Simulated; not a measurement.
# NbAs2: how settings move the results

The task here is to estimate one member of a computed series from the others.

Method: DFT PBEsol, scalar-relativistic, plane waves, PAW.

2 further runs of the same task are left out: 2 that didn't finish. Runs told in other sessions of the task aren't counted.

## The structure to begin with

The structure is monoclinic, space group C2 (No. 5). The conventional cell has a = 9.357 Å, b = 3.382 Å, c = 7.792 Å, α = 90.00°, β = 119.46°, γ = 90.00°. Nb (site symmetry 1) has 8 As at 2.54 to 2.82 Å in its first shell of neighbours. Around As (site symmetry 1) lie 3 As at 2.45 to 2.84 Å and 3 Nb at 2.54 to 2.82 Å. As (site symmetry 1) is surrounded by 5 Nb at 2.66 to 2.75 Å.

Coordinates:

```cif
data_structure
_symmetry_space_group_name_H-M 'P 1'
_symmetry_Int_Tables_number 1
_cell_length_a 4.9748
_cell_length_b 4.9748
_cell_length_c 7.7920
_cell_angle_alpha 117.550
_cell_angle_beta 117.550
_cell_angle_gamma 39.747
_cell_volume 107.36
loop_
_atom_site_label
_atom_site_type_symbol
_atom_site_fract_x
_atom_site_fract_y
_atom_site_fract_z
_atom_site_occupancy
Nb1 Nb 0.84440 0.84440 0.30440 1
Nb2 Nb 0.15560 0.15560 0.69560 1
As1 As 0.07290 0.20690 0.02570 1
As2 As 0.79310 0.92710 0.97430 1
As3 As 0.60680 0.58280 0.39280 1
As4 As 0.41720 0.39320 0.60720 1
```

Source of the structure: the Crystallography Open Database. It is taken as it stands there.

## The base run, which the others are set against

File input.yaml:

```yaml
crystal:
  lattice:
    - [4.6785, -1.69115, 0.0]
    - [4.6785, 1.69115, 0.0]
    - [-3.83223, 0.0, 6.78449]
  atoms:
    - { symbol: Nb, position: [0.8444, 0.8444, 0.3044] }
    - { symbol: Nb, position: [0.1556, 0.1556, 0.6956] }
    - { symbol: As, position: [0.0729, 0.2069, 0.0257] }
    - { symbol: As, position: [0.7931, 0.9271, 0.9743] }
    - { symbol: As, position: [0.6068, 0.5828, 0.3928] }
    - { symbol: As, position: [0.4172, 0.3932, 0.6072] }
basis:
  ecutwfc: 420
kpoints:
  mp_grid: { grid: [12, 12, 6] }
hamiltonian:
  xc: pbesol
scf:
  occupations: { method: gaussian, width: 0.1 }
output:
  forces: true
  stress: true
  eigenvalues: true
  populations: true
```

Its results, from an earlier run: -4707.7161 eV/atom at zero smearing, pressure -0.34 GPa, largest force 1.017 eV/Å, no gap on the mesh, in 7 SCF cycles and 1.9 min.

Set-up of the first run:

File input.yaml:

```yaml
crystal:
  lattice:
    - [4.6785, -1.69115, 0.0]
    - [4.6785, 1.69115, 0.0]
    - [-3.83223, 0.0, 6.78449]
  atoms:
    - { symbol: Nb, position: [0.8444, 0.8444, 0.3044] }
    - { symbol: Nb, position: [0.1556, 0.1556, 0.6956] }
    - { symbol: As, position: [0.0729, 0.2069, 0.0257] }
    - { symbol: As, position: [0.7931, 0.9271, 0.9743] }
    - { symbol: As, position: [0.6068, 0.5828, 0.3928] }
    - { symbol: As, position: [0.4172, 0.3932, 0.6072] }
basis:
  ecutwfc: 150
kpoints:
  mp_grid: { grid: [12, 12, 6] }
hamiltonian:
  xc: pbesol
scf:
  occupations: { method: gaussian, width: 0.1 }
output:
  forces: true
  stress: true
  eigenvalues: true
```

Launch:

```bash
> dft run input.yaml --threads 1 --pin off --max-ram 2560MiB --backend cpu --events-out ev --progress --plain --runs-dir out
```

Among the steps run: Plane-wave cutoff: 150 eV; Plane-wave cutoff set to 200 eV; Plane-wave cutoff: 250 eV; Plane-wave cutoff set to 300 eV; Plane-wave cutoff set to 350 eV; Plane-wave cutoff: 380 eV; Plane-wave cutoff set to 460 eV; Plane-wave cutoff: 520 eV; Plane-wave cutoff: 600 eV; Plane-wave cutoff: 700 eV; Plane-wave cutoff set to 850 eV.

One table of the session follows, with a row left open; its other results are not shown here.

It belongs to the step «What the plane-wave cutoff changes». 

| cutoff (eV) | ΔE (meV/atom) | pressure (GPa) | largest change of a force component (eV/Å) |
| --- | --- | --- | --- |
| 150 | 19008 | -5.33 | 0.440 |
| 200 | ? | ? | ? |
| 250 | 581 | 0.28 | 0.090 |
| 300 | 54.4 | -0.10 | 0.035 |
| 350 | 4.34 | -0.33 | 0.002 |
| 380 | 1.57 | -0.34 | 0.001 |
| 420 | 0.83 | -0.34 | 0.001 |
| 460 | 0.50 | -0.34 | 0.001 |
| 520 | 0.23 | -0.34 | 0.000 |
| 600 | 0.08 | -0.34 | 0.000 |
| 700 | 0.02 | -0.35 | 0.000 |
| 850 | 0.00 | -0.35 | 0.000 |

Estimate the missing values for cutoff (eV) = 200.

Worked estimate for «ΔE (meV/atom)». A straight line through the neighbours (150, 19008) and (250, 581) gives 19008 + (581 − 19008) × (200 − 150) / (250 − 150) = 9794; a parabola fitted to 3 rows on both sides gives 6899.

The run gave: ΔE (meV/atom): 3870; pressure (GPa): -3.42; largest change of a force component (eV/Å): 0.264. In «ΔE (meV/atom)» the line misses by +5924 and the parabola by +3029.

Limits of these values: The listed cell is far from this method's equilibrium (-0.3 GPa, forces up to 1.02 eV/Å), so its values are not those of the relaxed crystal. The settings are coarse, so take the values as rough. Warnings in the runs' records: cutoff below recommended.

Time and hardware: 12 of the runs behind this (PBEsol single point; inputs of 6 atoms) took 48 s to 5.7 min of wall time each (median 1.7 min), on one thread of Intel Xeon 6975P-C (Granite Rapids) or Intel Xeon Platinum 8259CL (Skylake/Cascade Lake). The hosts were shared, and the program was a development build.
